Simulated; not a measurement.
Gradients around a point defect in MgF2 with indium replacing Mg

Defect: indium replacing Mg, cell charge +1, 24 atoms; a supercell of MgF2 (space group Pa-3) built from a Materials Project structure (computed, not necessarily an observed phase), with the ions relaxed around the defect (PBE).

Space group R-3:H (No. 148); a = 7.0885, c = 17.3633 Å, γ = 120.00°.

| site | Wyckoff | site symmetry | x | y | z |
| --- | --- | --- | --- | --- | --- |
| In | 3b | -3. | 0.3333 | 0.6667 | 0.1667 |
| Mg2 | 3a | -3. | 0.0000 | 0.0000 | 0.0000 |
| Mg3 | 9d | -1 | 0.8333 | 0.6667 | 0.1667 |
| Mg4 | 9e | -1 | 0.5000 | 0.0000 | 0.0000 |
| F9 | 6c | 3. | 0.3333 | 0.6667 | 0.0031 |
| F10 | 6c | 3. | 0.6667 | 0.3333 | 0.1622 |
| F11 | 18f | 1 | 0.6213 | 0.5689 | 0.8906 |
| F12 | 18f | 1 | 0.9564 | 0.2316 | 0.0573 |

One atom of each set is listed; the run and its k-mesh use a cell of 24 atoms with edges of 7.09, 7.09, 7.09 Å.

Method: Kohn–Sham DFT, PBE, plane waves and PAW, scalar-relativistic, 420 eV cutoff, Γ-centred 3×3×3 k-points, Fermi–Dirac smearing 0.01 eV, cell charge +1.

V_zz is the principal component of the electric field gradient with the largest magnitude, η = (V_xx − V_yy)/V_zz and C_Q = eQV_zz/h.

Moments used: Q(115In) = 772.0 mb; Q(25Mg) = 199.4 mb. A dash for C_Q marks nuclei without such a moment.

The last gradient column comes from a run on the pure host: its own cell of 12 atoms at the same lattice, PBE, 6×6×6 k-points, ions relaxed with PBE. Small differences can come from the two k-meshes.

(1) List the sites by distance from the defect with their parameters.

Answers

(1) The run is not spin-polarised.

```tsv
site	atoms alike	distance (Å)	V_zz (10²¹ V/m²)	η	C_Q (MHz)	V_zz (η) in the pure host
In	1	0.00	9.48	0.00	177	Mg 1.33 (0.00)
F11	6	2.10	-7.28	0.93	–	-5.09 (0.00)
F9	2	2.84	-3.59	0.00	–	-5.09 (0.00)
F12	6	3.47	-4.89	0.01	–	-5.09 (0.00)
Mg3	3	3.54	1.38	0.07	6.64	1.33 (0.00)
Mg4	3	3.54	1.39	0.27	6.70	1.33 (0.00)
F10	2	4.09	-4.97	0.00	–	-5.09 (0.00)
Mg2	1	5.01	1.26	0.00	6.08	1.33 (0.00)
```

Against the pure host, among the host's own atoms, the gradient tensor moves most on F11 at 2.10 Å, by 4.50 along its most changed direction (V_zz from -5.09 to -7.28); on Mg2, the farthest listed (5.01 Å), it moves by 0.07.

The impurity has 6 F at 2.10 Å.

The defect repeats with the cell of 24 atoms, so it feels its images. Mg3, Mg4, F10 and Mg2 lie about as near to a second image as to the first, so V_zz and η there (zeros too) aren't those beside a lone defect. The relaxation keeps the site symmetry -3 of the start, so the impurity can't leave its site; a start off the site could end lower. A uniform background compensates the cell's charge. Without spin–orbit coupling (the program notes it for In) the gradients can shift by some per cent, and by up to a factor of two, as the program warns. The cell keeps the host's lattice, and with the defect in it the PBE pressure is 5 GPa (in a charged cell this depends on the convention for the mean potential). Where η is near 1 the sign of V_zz means little.

The relaxation (4 steps) took 31 s of wall time (30 s of CPU time) and 0.71 GiB at its peak, on 1 thread of Intel Xeon Platinum 8488C (Sapphire Rapids) (x86_64; 32 cores open to the job, memory cap 3.0 GiB, no GPU), a shared host with a load of 0.3 a core.
